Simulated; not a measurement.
All numbers below come from an electronic-structure code, DFT PBE, scalar-relativistic, plane waves, PAW.

Cutoff 420 eV; k points 14×14×4 on the computed 4-atom cell (Γ-centred); Gaussian smearing, width 0.10 eV; no spin polarisation.

```
In Ag
1.0
     1.41410   -2.69674    0.00000
     1.53461    2.76878    0.00000
     0.00000    0.00000    9.61553
In Ag
1 3
Direct
  0.00000 0.00000 0.96705
  0.50000 0.50000 0.73456
  0.00000 0.00000 0.50381
  0.50000 0.50000 0.29458
```

Task: Is this geometry at equilibrium? Which atom feels the largest force?

Result: It isn't. Atom 4 (Ag) feels (0.00, 0.00, -3.13) eV/Å, 3.127 eV/Å in size.

Task: Give all forces and the stress.

Result:
| atom | Fx | Fy | Fz |
| --- | --- | --- | --- |
| In1 | 0.000 | 0.000 | 1.882 |
| Ag2 | 0.000 | 0.000 | -0.413 |
| Ag3 | 0.000 | 0.000 | 1.659 |
| Ag4 | 0.000 | 0.000 | -3.127 |
Stress (GPa, compression positive):
```
14.57 -0.43  0.00
-0.43 -1.45  0.00
 0.00  0.00 21.12
```

Time and hardware: the PBE single point behind this (4 atoms in its input) took 27 s of wall time on one thread (processor not recorded). The command was `dft run input.yaml --threads 1 --pin off --max-ram 1331MiB --backend cpu --events-out ev --progress --plain --runs-dir out`. The program was a development build.
